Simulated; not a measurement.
The system is CuF2.

```
CELL_PARAMETERS angstrom
-1.86640 1.86640 5.96693
1.86640 -1.86640 5.96693
1.86640 1.86640 -5.96693
ATOMIC_POSITIONS crystal
Cu 0.00000 0.00000 0.00000
F 0.00000 0.50000 0.50000
F 0.50000 0.00000 0.50000
```

The cell comes from a database or a generator and needn't be the stable form of this composition.

Base run:

| Item | Value |
| --- | --- |
| Program | unnamed code |
| Functional | PBEsol |
| Potentials or basis | built-in PAW |
| Cutoff | 420 eV (not typed: the program's choice for these potentials) |
| k mesh | 10 × 10 × 10 |
| Occupations | fermi-dirac, width 0.05 eV |
| Spin | no spin polarisation |
| Hubbard terms | Cu d U = 1 eV |

Its results: band gap on the k mesh none (metal or under the smearing width); pressure -1.1 GPa.

Question: The run is repeated on the same cell with these changes: hubbard terms from Cu d U = 1 eV to Cu d U = 6 eV. What comes out?

Answer: Band gap on the k mesh none (metal or under the smearing width); pressure -0.6 GPa.

Caveats: an odd number of electrons without spin polarisation forces a metal; a magnetic or distorted state may lie lower; the run has no spin polarisation; U without spin polarisation on a metal has little footing; the PAW data sets come from PBE, with cores solved anew for the run's functional, which leaves a small shift of forces and pressure.

Cost: of two timed runs behind this (PBEsol+U band structure; inputs of 3 atoms), the shorter took 27 s of wall time and the longer 30 s, on 2 threads of Intel Xeon at 2.5 GHz (Skylake/Cascade Lake). Launch command: `dft run input.yaml --threads 2 --pin off --max-ram 5632MiB --backend cpu --events-out ev --progress --plain --runs-dir out`. The hosts were shared, so the times are rough. The program was a development build.
